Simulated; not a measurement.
**MnPt₃: how the plane-wave cutoff moves the results**

The calculation used an electronic-structure code, DFT PBEsol, scalar-relativistic, plane waves, PAW.

```
Mn Pt
1.0
     3.87537   -0.04037    0.01494
    -0.04037    3.84731    0.00705
     0.01494    0.00705    3.92004
Mn Pt
1 3
Direct
  0.99784 0.99780 0.98333
  0.98868 0.52598 0.51306
  0.50847 0.99803 0.48846
  0.51261 0.49651 0.00577
```

The Γ-centred k-mesh is 8×8×8 and the occupation rule is Gaussian smearing, 0.1 eV. The list of starting moments (μB, in atom order) is 4.11 0.16 0.16 0.16. The check for lower electronic states after the SCF is on and the valence charge of the PAW sets is Mn 15, Pt 18.

The atoms stay fixed while the plane-wave cutoff is varied. ΔE is the energy extrapolated to zero smearing, less that of the reference run (420 eV). The cell was strained and its atoms displaced at random, so that forces don't vanish. Spin–orbit coupling is left out. Pressure is positive in compression and holds a correction for the finite cutoff (Pulay stress).

Times are rough; the reference took 6 min on 1 thread of Intel(R) Xeon(R) Processor @ 2.50GHz (Skylake/Cascade Lake), on a shared host, peak memory 1.1 GiB.

Q: One run gave ΔE = 7.99 meV/atom and P = 0.51 GPa. Which plane-wave cutoff did it use, of 200, 250, 300, 350?

A: 350 eV. All runs:

```csv
cutoff (eV),ΔE (meV/atom),P (GPa),largest change of a force component (eV/Å),cell moment (μB),plane waves at Γ,wall time (s)
200,10354,-1.22,1.332,4.33,379,170
250,1459,6.52,0.163,4.18,503,170
300,144,0.50,0.051,4.19,719,240
350,7.99,0.51,0.001,4.18,877,300
420,0.00,0.52,0.000,4.18,1161,360
```

Moments started parallel; other magnetic orders weren't tried and can lie lower.